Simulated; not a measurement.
Set up this calculation, as the native input.

* Task: elastic constants
* Functional: LDA
* Potentials or basis: built-in PAW
* Cutoff: 420 eV (not typed: the program's choice for these potentials)
* k mesh: 6 × 6 × 6
* Occupations: fermi-dirac, width 0.05 eV
* Spin: collinear spin, ferromagnetic start
* Starting moments: [1.0, 0.0] μB
* Atoms under strain: relaxed

Crystal: YbP.

```
CELL_PARAMETERS angstrom
0.00000 2.77575 2.77575
2.77575 0.00000 2.77575
2.77575 2.77575 0.00000
ATOMIC_POSITIONS crystal
Yb 0.50000 0.50000 0.50000
P 0.00000 0.00000 0.00000
```

One way to write it, as run:

input.yaml

```yaml
crystal:
  lattice:
    - [0.0, 2.77575, 2.77575]
    - [2.77575, 0.0, 2.77575]
    - [2.77575, 2.77575, 0.0]
  atoms:
    - { symbol: Yb, position: [0.5, 0.5, 0.5], spin: 1.0 }
    - { symbol: P, position: [0.0, 0.0, 0.0] }
hamiltonian:
  xc: lda
  pseudopotentials: { kind: paw }
magnetization:
  spin_polarized: true
kpoints:
  mp_grid: { grid: [6, 6, 6] }
scf:
  occupations: { method: fermi_dirac, width: 0.05 }
output:
  forces: true
  stress: true
elastic:
  mode: relaxed_ion
  stencil: two_point
```

Potentials or basis: built-in PAW.

Command:

```console
$ dft run input.yaml --threads 2 --pin off --max-ram 5632MiB --backend cpu --events-out ev --progress --plain --runs-dir out
```

Results of the run:

```
Pressure                        : -3.9 GPa
Band gap on the k mesh          : none (metal or under the smearing width)
Net moment                      : 0.00 μB per cell
Absolute moment                 : 0.00 μB per cell
Elastic constants C11, C12, C44 : 165, 14, 26 GPa
Voigt bulk modulus              : 64 GPa
```

Caveat: the cell is more than 3 GPa from zero pressure, which shifts response properties; elastic constants of metals need much finer meshes, so these are rough; spin-orbit coupling is left out, which moves the levels of the heavy elements; without U or exact exchange the f levels are misplaced, which can close gaps and shift moments and volumes; the PAW data sets come from PBE, with cores solved anew for the run's functional, which leaves a small shift of forces and pressure.

Wall time 7.1 s on 2 threads of Arm Neoverse V2, on a shared host, peak memory 0.37 GiB.
